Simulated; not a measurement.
YN: the effect of exact exchange

Crystal: YN.

```xyz
2
Lattice="0.0000 2.6480 2.6480 2.6480 0.0000 2.6480 2.6480 2.6480 0.0000" Properties=species:S:1:pos:R:3 pbc="T T T"
Y     0.0000    0.0000    0.0000
N     1.3240    1.3240    1.3240
```

The cell comes from a database or a generator and needn't be the stable form of this composition.

Alike in all runs:

```yaml
Program: an electronic-structure code
Task: single point
Functional: HSE06 form with a typed share of exact exchange
Potentials_or_basis: built-in PAW
Cutoff: "420 eV (not typed: the program's choice for these potentials)"
k_mesh: 5 × 5 × 5
Occupations: fermi-dirac, width 0.05 eV
Spin: no spin polarisation
```

Task: One run gave: gap on the mesh 3.47 eV; pressure -3.1 GPa. Which exact exchange did it use?
A. 0.25
B. 0.3
C. 0.05
D. 0.1
E. 0.15

Result: B.

```csv
exact exchange,gap on the mesh (eV),pressure (GPa)
0.05,2.43,-1.4
0.1,2.63,-1.8
0.15,2.83,-2.1
0.2,3.04,-2.4
0.25,3.25,-2.8
0.3,3.47,-3.1
0.4,3.91,-3.7
0.5,4.37,-4.3
```

Caveats: odd divisions of the mesh miss points on the zone boundary, where band edges often lie, so the gap on the mesh can be too wide; the PAW data sets come from PBE, with cores solved anew for the run's functional, which leaves a small shift of forces and pressure; the thresholds are loose for stress.

A k mesh can miss the band edges.

Timing: 8 timed runs behind this (inputs of 2 atoms) took 16 to 23 s of wall time each (median 16 s), on 2 threads of Intel Xeon at 2.7 GHz. Launch command: `dft run input.yaml --threads 2 --pin off --max-ram 5632MiB --backend cpu --events-out ev --progress --plain --runs-dir out`. The hosts were shared, and the program was a development build.
